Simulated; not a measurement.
ScCl, DFT, PBEsol, all-electron PAW with datasets made for the crystal, scalar-relativistic, run on 1 thread of Arm Neoverse V2 on a shared host.

The cell is COD entry 4343683, as deposited and not checked against the literature; nothing was relaxed. The listed cell was then made from it by scaling, straining or moving an atom.

Command: `dft run input.yaml --threads 1 --pin off --max-ram 4096MiB --backend cpu --events-out ev --progress --plain --runs-dir out`

```yaml
crystal:
  lattice:
    - [1.753865825, 1.0125949061, 8.90333]
    - [-1.753865825, 1.0125949061, 8.90333]
    - [0.0, -2.0251898124, 8.90333]
  atoms:
    - { symbol: Sc, position: [0.2137, 0.2137, 0.2137] }
    - { symbol: Sc, position: [0.7863, 0.7863, 0.7863] }
    - { symbol: Cl, position: [0.3914, 0.3914, 0.3914] }
    - { symbol: Cl, position: [0.6086, 0.6086, 0.6086] }
kpoints:
  mp_grid: { grid: [10, 10, 10] }
scf:
  occupations: { method: fermi_dirac, width: 0.02 }
hamiltonian:
  xc: pbesol
  pseudopotentials: { kind: all_electron, datasets: crystal }
output:
  forces: true
  stress: true
  eigenvalues: true
  efg: { contact_densities: true }
```

Q: How large is the problem that the program sets up?

A: 116 irreducible k-points, 717 plane waves at Γ, 29 bands.

Q: About how long does it take, and how much memory does it use?

A: 52 s of wall time for 14 SCF iterations, with a peak of 0.93 GiB. Times on shared machines scatter by tens of per cent.

Q: And the same cell and mesh by PAW with the default files, asked for forces, stress, eigenvalues, efg, on the same hardware?

A: 15 s, peak memory 0.5 GiB.
